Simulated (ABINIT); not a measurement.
The system is ZrO2.

```
Zr O
1.0
     0.00000    2.54507    2.54507
     2.54507    0.00000    2.54507
     2.54507    2.54507    0.00000
Zr O
1 2
Direct
  0.00000 0.00000 0.00000
  0.75000 0.75000 0.75000
  0.25000 0.25000 0.25000
```

Measurements of this composition are mostly on another form, of space group No. 14.

Base run:

```yaml
Program: ABINIT 10.8.3 (patched build)
Functional: rPW86PBE
Potentials_or_basis: JTH PAW PBE v2.0
Cutoff: 626 eV
k_mesh: 9 × 9 × 9
Occupations: fermi-dirac, width 0.05 eV
Spin: no spin polarisation
```

Its results: band gap on the k mesh 3.45 eV, indirect (least direct gap 3.92 eV); pressure 10.7 GPa.

Problem. The run is repeated on the same cell with these changes: functional from rPW86PBE to AM05. What comes out?

Solution. Band gap on the k mesh 3.34 eV, indirect (least direct gap 3.83 eV); pressure -4.2 GPa.

Caveats: the PAW data sets were made with another functional, which shifts forces and pressure a little.

A k mesh can miss the band edges.

Wall-clock times with 3 atoms in the input: AM05 band structure, 67 s; rPW86PBE band structure, 72 s. They ran on one thread of Arm Neoverse V1. Launch command: `abinit run.abi > log 2>&1`. The times give a sense of scale, and aren't a controlled comparison. The hosts were shared with other jobs.
